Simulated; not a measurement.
## PbO2: the effect of functional

PbO2:

```
Pb O
1.0
     0.00000    2.66547    2.66547
     2.66547    0.00000    2.66547
     2.66547    2.66547    0.00000
Pb O
1 2
Cartesian
  0.0000 0.0000 0.0000
  3.9982 3.9982 3.9982
  1.3327 1.3327 1.3327
```

The cell comes from a database or a generator and needn't be the stable form of this composition.

The cell isn't the ideal one: volume scaled by 0.96.

Alike in all runs:

```yaml
Program: an electronic-structure code
Task: single point
Potentials_or_basis: all-electron LAPW, scalar-relativistic
Cutoff: 300 eV (chosen from the basis error)
Basis_error_allowed: 0.002 eV/atom
k_mesh: 9 × 9 × 9
Occupations: fermi-dirac, width 0.05 eV
Spin: no spin polarisation
```

Question: One run gave: pressure 0.0 GPa. Which functional did it use?
A. PBEsol
B. LDA
C. r2SCAN

Answer: A.

```tsv
functional	pressure (GPa)
LDA	-4.6
PBEsol	0.0
r2SCAN	-1.1
```

Timing: 3 timed runs behind this (inputs of 3 atoms) took 7.2 to 9.2 s of wall time each, on 2 threads of Intel Xeon Platinum 8259CL (Skylake/Cascade Lake). The hosts were shared, so the times are rough. The program was a development build.
